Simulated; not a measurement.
CsGeBr3 (Pm-3m) from a database of computed structures, relaxed with r2SCAN, was run in a plane-wave code under altered settings. All numbers are computed, without spin polarisation but where a row says otherwise.

```
CELL_PARAMETERS angstrom
5.55693 0.00000 0.00000
0.00000 5.55693 0.00000
0.00000 0.00000 5.55693
ATOMIC_POSITIONS crystal
Cs 0.00000 0.00000 0.00000
Ge 0.50000 0.50000 0.50000
Br 0.50000 0.50000 0.00000
Br 0.50000 0.00000 0.50000
Br 0.00000 0.50000 0.50000
```

The base run's other keys:
```yaml
kpoints:
  mp_grid: { grid: [2, 2, 2] }
hamiltonian:
  xc: hse06
scf:
  occupations: { method: fixed }
  n_extra_bands: 5
```

It takes 13 iterations with 3407 plane waves at 420 eV and 4 k points, and leaves a mean stress of +2.09 GPa. The gap over this mesh is 1.220 eV. It ran on 4 threads of Arm Neoverse N1, with other jobs on the host.

Outcomes, with energy and stress as changes against the base:

| setting | outcome | ΔF (meV/atom) | Δ mean stress (GPa) | gap on the mesh (eV) | iterations | wall time |
| --- | --- | --- | --- | --- | --- | --- |
| PBE hybrid, exx coeff 0.75, omega 0.3 1/Å | converged | – | -0.8 | 2.139 | 21 | 18 s |
| scf.occupations: cold 0.001 | converged | 0.0 | 0.0 | 1.220 | 13 | 18 s |

A dash marks a value that wasn't obtained or can't be compared. Stress is positive in compression. The base took 14 s. The base's mesh is coarse for a hybrid, so its own values aren't converged.

- PBE hybrid, exx coeff 0.75, omega 0.3 1/Å. That is 75 % exact exchange, screened with ω = 0.3 1/Å, against HSE06's 25 % screened at 0.208 1/Å. The mean stress moves by -0.8 GPa and the gap on the mesh by +0.919 eV (to 2.139). Totals of different functionals aren't comparable.

Within 1 meV an atom, 0.1 GPa and 0.005 eV of the base stay: scf.occupations: cold 0.001.

The runs are scalar-relativistic, without spin-orbit coupling.

The program warns that its thresholds are loose for a hybrid's stress.

The meshes of the hybrids are coarse, so their gaps aren't converged to the digits shown.
